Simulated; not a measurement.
# A two-dimensional sheet of ZrSe₂: a line through an energy map, part 2 of 2

Aim: follow the energy of a two-dimensional sheet of ZrSe₂ (3 atoms in the cell) along one coordinate, lattice constant a of the sheet (both vectors scaled alike), with the other held at thickness: height of Se3 above Se1, all heights scaled alike = 3.105 Å.

DFT PBE+D3(BJ), scalar-relativistic, plane waves, PAW.

### Step 10. Grid point (3.980 Å, 3.105 Å)

The COD entry's cell or inner coordinates are ideal or old and differ from later refinements, so a difference from it is no clean test against experiment.

input.yaml

```yaml
crystal:
  lattice:
    - [3.98, 0.0, 0.0]
    - [-1.99, 3.4467811071, 0.0]
    - [0.0, 0.0, 32.3926861779]
  atoms:
    - { symbol: Se, position: [0.6666666667, 0.3333333333, 0.4520725144] }
    - { symbol: Zr, position: [0.0, 0.0, 0.5] }
    - { symbol: Se, position: [0.3333333333, 0.6666666667, 0.5479274856] }
  periodic: [true, true, false]
basis:
  ecutwfc: 420
kpoints:
  mp_grid: { grid: [12, 12, 1] }
hamiltonian:
  xc: pbe
  pseudopotentials: { kind: paw, paw: { folder: soft_1 } }
  dispersion: d3bj
scf:
  occupations: { method: gaussian, width: 0.02 }
output:
  forces: true
  stress: true
  eigenvalues: true
```

Launch:

```sh
$ dft run input.yaml --threads 1 --pin off --max-ram 3072MiB --backend cpu --events-out ev --progress --plain --runs-dir out
```

What it wrote:

```text
Warning: RAYON_NUM_THREADS=1 ignored (pool sized by the plan → 1); use --threads N
Engine: dft, aarch64-unknown-linux-gnu
Pseudopotentials: kind: paw
Pseudopotential: Se, paw, valence charge 16, recommended cutoff 420 eV (normal), <dir>
Pseudopotential: Zr, paw, valence charge 12, recommended cutoff 420 eV (normal), <dir>
Functional definition: PBE
  parameter kappa = 0.804
  parameter beta = 0.06672455060314922
  exchange = pbe_x(kappa = kappa, mu = beta*pi^2/3)
  correlation = pbe_c(beta = beta)
Crystal: 3 atoms, lattice volume = 444.369 Å³
Basis set: ecut = 420 eV, 8773 PW (Γ), exchange–correlation on 54×54×450 points (8 copies of the dense FFT grid, shifted against one another)
Bands: 27, of which v1, the nominal top of the filled ones, is band 22 counted from 1 (21 counted from 0)
Symmetry: 12 space group operations
Space group: P-3m1 (ITA 164), of the structure as read, at distance tolerance 7.6e-5 Å
k-points: 19 of 144
Non-local potential: Se, projectors of the file, l = 0: 2, l = 1: 2, l = 2: 3, l = 3: 1
Non-local potential: Zr, projectors of the file, l = 0: 3, l = 1: 2, l = 2: 2, l = 3: 1
PAW form: soft (Blöchl's): semilocal exchange-correlation on the pseudo side does not see the compensation charge
PAW one-centre angular grid: Se, 590 points (default); XC on 64 Gauss nodes
PAW one-centre angular grid: Zr, 590 points (default); XC on 64 Gauss nodes
Initial density: superposition of atomic densities (neutral atoms: chi_scale 0, normalization atom)
Initial wavefunctions: pseudopotential atomic-orbital guess
Functional: x = pbe(κ = 0.804, μ = 0.2195149727645171), c = pbe(β = 0.06672455060314922)
SCF iter   1: F=—  HF=-15127.313643 eV  |F-HF|=—  |Δ(HF+E_count)|=         —  Δρ=1.76e-2  dr2=2.47e0  ethr=3.10e-3  ⟨swp⟩=12.9  Hψ=3110  notcnv=0
preconditioner: auto → Resta (q_TF=auto, 1.856 Å⁻¹)  ε∞=1.8  [insulator: Δε(μ)=1.686 eV  Ē_g=8.058 eV  σ=0.020 eV  W_gap=1.00  n_scr=36 (ndim 8)  ℏωp=7.0 eV  f_vac=0.782  D(μ)=0.00/eV (n_scr^D=0)  ε∞_Penn≈1.8  vacuum switching on, ρ_ref=4.7e-3 e/Å³]
SCF iter   2: F=—  HF=-15126.806748 eV  |F-HF|=—  |Δ(HF+E_count)|=   5.07e-1  Δρ=8.84e-3  dr2=8.20e-1  ethr=3.10e-3  ⟨swp⟩=4.4  Hψ=1207  notcnv=0  defer=19
SCF iter   3: F=—  HF=-15126.696977 eV  |F-HF|=—  |Δ(HF+E_count)|=   1.10e-1  Δρ=5.05e-3  dr2=1.39e-1  ethr=1.86e-3  ⟨swp⟩=3.1  Hψ=777  notcnv=0  defer=19
SCF iter   4: F=—  HF=-15126.685804 eV  |F-HF|=—  |Δ(HF+E_count)|=   1.12e-2  Δρ=2.04e-3  dr2=1.66e-2  ethr=3.16e-4  ⟨swp⟩=2.7  Hψ=806  notcnv=0  defer=19
SCF iter   5: F=—  HF=-15126.687193 eV  |F-HF|=—  |Δ(HF+E_count)|=   1.39e-3  Δρ=3.88e-4  dr2=5.01e-4  ethr=3.78e-5  ⟨swp⟩=3.2  Hψ=1032  notcnv=0  defer=19
SCF iter   6: F=—  HF=-15126.687389 eV  |F-HF|=—  |Δ(HF+E_count)|=   1.96e-4  Δρ=1.00e-4  dr2=8.82e-5  ethr=1.14e-6  ⟨swp⟩=3.8  Hψ=1110  notcnv=0  defer=19
SCF iter   7: F=—  HF=-15126.687344 eV  |F-HF|=—  |Δ(HF+E_count)|=   4.52e-5  Δρ=2.51e-5  dr2=2.77e-6  ethr=2.00e-7  ⟨swp⟩=3.1  Hψ=1078  notcnv=0  defer=19
SCF iter   8: F=—  HF=-15126.687344 eV  |F-HF|=—  |Δ(HF+E_count)|=   1.93e-7  Δρ=7.92e-6  dr2=2.60e-7  ethr=6.30e-9  ⟨swp⟩=2.9  Hψ=990  notcnv=0  defer=19
SCF iter   9: F=-15126.687344 eV  HF=-15126.687344 eV  |F-HF|=1.92e-8  |Δ(HF+E_count)|=   4.89e-8  Δρ=2.09e-6  dr2=2.96e-8  ethr=2.27e-10  ⟨swp⟩=17.4  Hψ=2804  notcnv=0
SCF 1 converged in 9 iterations: F = -15126.687344 eV  dr2 = 2.96e-8
SCF converged after 9 iterations
Free energy (F): -15126.687344 eV
Harris-Foulkes:  -15126.687344 eV  (|F-HF|=1.92e-8)
Internal energy: -15126.687344 eV  (E = F + TS)
E sigma→0 (E₀):  -15126.687344 eV
Fermi energy:    -5.521766 eV
--- Per-component energies (eV) ---
  E_band       = -1527.807275
  E_kinetic    = 531.558959
  E_local      = -88953.728004  (includes V_loc(G=0)·N_el)
  E_nonlocal   = -636.173293
  E_hartree    = 44181.097183
  E_xc         = -323.556100
  E_vxc        = -361.576526  (∫ρ·V_xc dr)
  E_paw        = -7223.429523  (= ΣΔE_a)
  E_vpaw       = -470.079346  (= ΣTr[D̂ρ^β])
  E_aug_tail   = -0.000774  (compensation charges beyond the density's cutoff)
  E_ewald      = 37298.272662
  E_disp       = -0.728453  (pairwise vdW)
  E_smearing   = -0.000000  (= −TS)
  E_closure    = -0.000000  (closes the sum)
  Σ components = -15126.687344   (vs F -15126.687344, Δ=0.00e0)
--- Forces (eV/Å), atoms counted from 1 ---
  atom   1  Se     0.00000000     0.00000000     0.52069832
  atom   2  Zr    -0.00000000     0.00000000     0.00000000
  atom   3  Se    -0.00000000    -0.00000000    -0.52069832
  max |Σ_I F_I| component: 1.73e-18 eV/Å
--- 2D stress c σ (N/m, compression-positive) ---
       -4.882393       0.000000       0.000000
       -0.000000      -4.882393       0.000000
        0.000000       0.000000       0.000000
  P = ½ c Tr σ = -4.8824 N/m
--- Band table (eV; the first three rows and the last of 19) ---
  k-point 0: bands = ["-55.5461", "-52.4722", "-52.4722", "-52.4720", "-52.4720", "-52.4656", "-52.4656", "-52.4653", "-52.4653", "-52.4615", "-52.4615", "-33.5259", "-33.4450", "-33.4450", "-18.3404", "-17.5483", "-9.3602", "-8.2767", "-8.2767", "-6.6033", "-5.9533", "-5.9533", "-4.7524", "-4.7524", "-4.0584", "-1.5624", "-1.5624"]
  k-point 1: bands = ["-55.5457", "-52.4721", "-52.4721", "-52.4720", "-52.4720", "-52.4656", "-52.4656", "-52.4653", "-52.4652", "-52.4615", "-52.4614", "-33.5244", "-33.4520", "-33.4465", "-18.2929", "-17.5496", "-9.2916", "-8.4015", "-8.2453", "-6.4826", "-6.4182", "-6.1539", "-4.6778", "-4.5313", "-3.9166", "-1.9703", "-1.6180"]
  k-point 2: bands = ["-55.5449", "-52.4721", "-52.4720", "-52.4719", "-52.4719", "-52.4656", "-52.4656", "-52.4653", "-52.4652", "-52.4615", "-52.4614", "-33.5202", "-33.4710", "-33.4507", "-18.1605", "-17.5529", "-9.1087", "-8.6345", "-8.1666", "-7.2748", "-6.5038", "-6.2938", "-4.7216", "-4.1391", "-3.6534", "-2.3974", "-1.7128"]
  k-point 18: bands = ["-55.5407", "-52.4720", "-52.4719", "-52.4719", "-52.4709", "-52.4655", "-52.4655", "-52.4653", "-52.4652", "-52.4613", "-52.4613", "-33.5158", "-33.5158", "-33.5000", "-17.5084", "-17.5084", "-8.9543", "-8.8784", "-8.8784", "-7.6207", "-7.6207", "-7.5172", "-4.2507", "-3.5531", "-3.5531", "-1.7997", "-1.7997"]
```

Run time: 13 s. Hardware: 1 thread of Arm Neoverse V2, shared host; peak memory 0.61 GiB.

From the log: gap on the mesh 0.86 eV; ionisation potential 5.95 eV; electron affinity 5.09 eV.

### Step 11. What came out

This closing draws on all 2 parts.

```
lattice constant a of the sheet (both vectors scaled alike) (Å)  step  energy (meV/atom)  slope (meV/atom per Å)  band gap on the k-mesh (eV)
                                                          3.529     3                161                   −1351                         0.00
                                                          3.604     4                 76                    −912                         0.11
                                                          3.680     5                 23                    −493                         0.31
                                                          3.755     6                  0                    −132                         0.49
                                                          3.830     8                2.3                     185                         0.64
                                                          3.905     9                 27                     460                         0.76
                                                          3.980    10                 70                     700                         0.86
```

Energies count from the lowest point of the line. Slopes come from the forces (and the stress, where the cell changes), not from differences of energies.

| run | outcome |
| --- | --- |
| step 7, run with lower_state_search off, ecutwfc left out (against step 6) | 0.0 meV/atom |

The lowest point computed on the line is at 3.755 Å. Energies and slopes round the minimum, fitted together, put the minimum at 3.7850 Å, with a curvature of about 4300 meV/atom per Å². The highest point computed, at 3.529 Å, lies 161 meV/atom above the lowest. The gap on the mesh reads zero on part of the line; semilocal functionals close small gaps early. This is one cut through a surface in two coordinates; the map's lowest point lies off it. The gap on the mesh closes on part of the grid.
